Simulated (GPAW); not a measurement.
The system is AlRu.

```
CELL_PARAMETERS angstrom
2.99160 0.00000 0.00000
0.00000 2.99160 0.00000
0.00000 0.00000 2.99160
ATOMIC_POSITIONS crystal
Ru 0.50000 0.50000 0.50000
Al 0.00000 0.00000 0.00000
```

| Quantity | Value |
| --- | --- |
| Program | GPAW 26.7.0 |
| Task | relaxation of cell and atoms |
| Functional | PBEsol |
| Dispersion | D3(BJ)+ATM |
| Potentials or basis | PAW data sets generated in the run's folder for this functional |
| Cutoff | 600 eV |
| Basis | pw |
| k mesh | 9 × 9 × 9 |
| Occupations | fermi-dirac, width 0.05 eV |
| Spin | no spin polarisation |

At the start: pressure -7.2 GPa; volume 13.39 Å³/atom.

Question: How do energy, volume and symmetry change on relaxing?

Answer: Over 3 steps the energy falls by 9.9 meV/atom and the volume is 12.94 Å³/atom (-3.4 %); space group Pm-3m (No. 221, to 0.05 Å).

The path:
```tsv
step	energy change (eV)	largest force (eV/Å)	pressure (GPa)	volume (Å³)
1	0.0000	0.0000	-7.18	26.77
2	-0.0124	0.0000	-4.54	26.43
3	-0.0198	0.0000	0.20	25.87
```

Final structure:
```
Ru Al
1.0
     2.95767    0.00000    0.00000
     0.00000    2.95767    0.00000
     0.00000    0.00000    2.95767
Ru Al
1 1
Direct
  0.50000 0.50000 0.50000
  0.00000 0.00000 0.00000
```

Caveat: the real-space grid changes only in steps as the cell moves; pairwise dispersion overbinds metals, which lowers pressure and volume.

The GPAW run behind this (2 atoms in its input) took 31 s (wall time) on one thread of Intel Xeon Platinum 8488C (Sapphire Rapids). The host was shared, so the time is rough.
